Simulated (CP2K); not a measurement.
## CoO under changes of volume

One of the cells (9.684 Å³/atom); the others are scaled copies at fixed shape and fractional positions:

```
Co O
1.0
     3.01440    0.00000    0.00000
     1.50720    2.61054    0.00000
     1.50720    0.87018    2.46124
Co O
1 1
Direct
  0.00000 0.00000 0.00000
  0.50000 0.50000 0.50000
```

| Property | Result |
| --- | --- |
| Program | CP2K 2026.2 |
| Functional | LDA |
| Potentials or basis | GTH_POTENTIALS Co GTH-PADE-q17, O GTH-PADE-q6; DZVP-MOLOPT-PBE-GTH basis |
| Density cutoff | 11565 eV |
| k mesh | 11 × 11 × 11 |
| Occupations | fermi-dirac, width 0.1 eV |
| Spin | collinear spin, ferromagnetic start |
| Starting moments | [2.0, 0.0] μB |

```tsv
volume (Å³/atom)	energy over the lowest point (meV/atom)	pressure (GPa)	moment (μB per cell)
9.103	0.00	-7.0	2.92
9.297	10.82	-10.9	2.95
9.490	?	?	?
9.684	45.90	-17.6	2.98
9.878	69.32	-20.5	2.99
10.071	96.11	-23.1	2.99
10.265	125.87	-25.4	2.99
```

Task: What does the run at 9.490 Å³/atom give?

Result: Energy over the lowest point 26.25 meV/atom; pressure -14.4 GPa; moment 2.97 μB per cell.

Worked out: A Birch-Murnaghan fit of order 3 (a polynomial in V^(-2/3)) to the other rows has no minimum within the range. It gives 26.21 meV/atom at 9.490 Å³/atom, against the run's 26.25, and -dE/dV = -14.6 GPa, against -14.4. A parabola through the other rows of the moment, of slope 0.0874 μB per Å³/atom there, gives 2.97 μB, against the run's 2.97.

Energies are extrapolated to zero smearing.

Caveats: the basis of atomic orbitals isn't converged, which shifts pressures, moduli and gaps; a cell with one magnetic atom can't hold antiferromagnetic order, which such compounds often take.

Timing: 7 timed runs behind this (LDA single point; inputs of 2 atoms) took 99 s to 2 min of wall time each (median 1.8 min), on 2 threads of Arm Neoverse V1. Launch command: `OMP_NUM_THREADS=2 cp2k.psmp -i coo_eos.inp -o coo_eos.out`. The hosts were shared, so the times are rough.
